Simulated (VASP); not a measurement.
Input of a VASP 6.6.1 run:

POSCAR

```
BiTe
1.0
    0.0000000000      3.2350000000      3.2350000000
    3.2350000000      0.0000000000      3.2350000000
    3.2350000000      3.2350000000      0.0000000000
Bi Te
1 1
Direct
    0.0000000000      0.0000000000      0.0000000000
    0.5000000000      0.5000000000      0.5000000000
```

Contents of INCAR.step1:

```
SYSTEM = BiTe
ALGO = Normal
EDIFF = 1E-4
ENCUT = 520
GGA = PE
ISMEAR = 0
LASPH = .TRUE.
LCHARG = .FALSE.
LREAL = .FALSE.
LWAVE = .TRUE.
NBANDS = 18
NELM = 100
PREC = Accurate
SIGMA = 0.1
```

File INCAR.step2:

```
SYSTEM = BiTe
ALGO = Normal
EDIFF = 1E-6
ENCUT = 520
ISIF = 2
ISMEAR = 0
ISTART = 1
LASPH = .TRUE.
LCHARG = .FALSE.
LMIXTAU = .TRUE.
LREAL = .FALSE.
LWAVE = .FALSE.
METAGGA = R2SCAN
NBANDS = 18
NELM = 100
PREC = Accurate
SIGMA = 0.1
```

KPOINTS

```
k-points
0
G
  6 6 6
  0 0 0
```

Potentials or basis: VASP PAW PBE potentials, release 64 (Bi_d, Te).

Command:

```console
$ cat potpaw_PBE.64/Bi_d/POTCAR potpaw_PBE.64/Te/POTCAR > POTCAR
$ cp INCAR.step1 INCAR
$ mpirun -np 1 vasp_std > vasp.out
$ cp INCAR.step2 INCAR
$ mpirun -np 1 vasp_std > vasp.out
```

Task: Predict the pressure.

Result: 0.0 GPa.

Task: What does it give for the band gap on the k mesh?

Result: None (metal or under the smearing width).

Caveat: the PAW data sets were made with another functional, which shifts forces and pressure a little; spin-orbit coupling is left out, which moves the levels of the heavy elements.

The r2SCAN single point behind this (2 atoms in its input) took 42 s on one MPI rank of Intel Xeon 6975P-C (Granite Rapids). The host was shared with other jobs, which can slow a run.
